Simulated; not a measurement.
Method: DFT PBE, scalar-relativistic, plane waves, PAW. Cutoff 420 eV, Γ-centred meshes of about 0.25 Å⁻¹ or finer for metals and 0.3 Å⁻¹ for insulators (2π included), Gaussian smearing. Collinear spin where magnetic atoms keep a moment. Cell and atoms relax within the symmetry of the start, first on a coarse mesh.

One candidate of a structure search for GdN was built on the sites of a database cell of ZrN (P-3m1), with a guessed size and parallel starting moments:

```
Gd N
1.0
     3.58136    0.00000    0.00000
    -1.79068    3.10155    0.00000
     0.00000    0.00000    6.15704
Gd N
2 2
Direct
  0.66667 0.33333 0.74527
  0.33333 0.66667 0.25473
  0.00000 0.00000 0.00000
  0.00000 0.00000 0.50000
```

Question: Where does the relaxation end?

Answer: It goes from P-3m1 at 17.1 Å³/atom to P6_3/mmc at 15.3 Å³/atom, with ferromagnetic moments up to 6.9 μB, and is of the anti-nickel arsenide type. Conventional cell: a = 3.438 Å, c = 5.963 Å. Around Gd lie 6 N at 2.48 Å; around N lie 6 Gd at 2.48 Å.

```cif
data_structure
_symmetry_space_group_name_H-M 'P 1'
_symmetry_Int_Tables_number 1
_cell_length_a 3.4379
_cell_length_b 3.4379
_cell_length_c 5.9634
_cell_angle_alpha 90.000
_cell_angle_beta 90.000
_cell_angle_gamma 120.000
_cell_volume 61.04
loop_
_atom_site_label
_atom_site_type_symbol
_atom_site_fract_x
_atom_site_fract_y
_atom_site_fract_z
_atom_site_occupancy
Gd1 Gd 0.66667 0.33333 0.75000 1
Gd2 Gd 0.33333 0.66667 0.25000 1
N1 N 0.00000 0.00000 0.00000 1
N2 N 0.00000 0.00000 0.50000 1
```

Question: Compare it with the best structure found for GdN at this level.

Answer: It lies 141 meV/atom above the lowest cell, into which a cell as deposited in COD also relaxes. That cell is of the rock salt type. Space group Fm-3m (No. 225), cubic, a = 4.984 Å. Gd has 6 N at 2.49 Å; N has 6 Gd at 2.49 Å. Counting N atoms around Gd (those within 1.25 times the shortest such distance or 1.15 times the sum of covalent radii), the guess's end and the lowest cell both have Gd 6. The lowest cell has 15.5 Å³/atom and no gap on its mesh; the guess's end has none either.

The 4f shell of Gd is treated without a Hubbard U, which places its levels poorly. Another magnetic order may lie lower. The guess's end is held by its symmetry and can be a saddle point. Forms with larger cells weren't tried and may lie lower. Some types were kept out of the candidates beforehand, so the set may lack a known form.

Time and hardware: 4 of the runs behind this (PBE cell relaxation; inputs of 2 to 4 atoms) took 27 s to 6.6 min of wall time each, on one thread of Intel Xeon Platinum 8259CL (Skylake/Cascade Lake). Launch command: `dft run input.yaml --threads 1 --pin off --max-ram 2560MiB --backend cpu --events-out ev --progress --plain --runs-dir out`. The hosts were shared, so the times are rough. The program was a development build.
